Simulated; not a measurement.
## Ti$_{3}$Si: pressure against volume

Ti$_{3}$Si, P6_3/mmc, a = 5.649 Å, c = 4.520 Å. The structure is a Materials Project entry; whether it is the stable form wasn't checked. The program: PBE, PAW, 420 eV, Γ-centred 6×6×8 mesh on 8 atoms, Gaussian smearing 0.10 eV; no spin polarisation. Shape and atoms are relaxed at each volume; pressure is positive in compression.

```tsv
V (Å³/atom)	P (GPa)
13.739	21.82
14.207	?
14.675	9.40
15.144	4.37
15.612	0.01
16.080	-3.77
16.549	-7.02
17.173	-10.66
```

Q: Take V0 = 15.612 Å³/atom, count pressures from its P0 = 0.01 GPa, fit the third-order Birch–Murnaghan form to the other rows, and predict the missing pressure.

A: With the Eulerian strain f = ½[(V0/V)^(2/3) − 1] and y = (P − P0)/[3f(1 + 2f)^(5/2)], the form is the line y = B0 + 1.5 B0 (B0′ − 4) f. Rows (f, y): 0.04447, 132.1; 0.02106, 134.1; 0.01025, 134.8; -0.00975, 135.8; -0.01906, 135.5; -0.03078, 135.4. Means f = 0.002698, y = 134.62; Σ(Δf)² = 0.003888, ΣΔfΔy = -0.1734; the slope is their ratio. y = 134.7 − 44.60 f GPa, so B0 = 134.7 GPa and B0′ = 4 + 2 × (-44.60)/(3 × 134.7) = 3.78. At V = 14.207, f = 0.03244, y = 133.25 and P = 15.19 GPa. The run gave 15.18 GPa, so the fit is 0.01 GPa too high, within the rms miss on the fitted rows (0.05 GPa).

Cost: 8 runs of about 4.8 core-minutes in all, on Arm Neoverse V2 (shared hosts).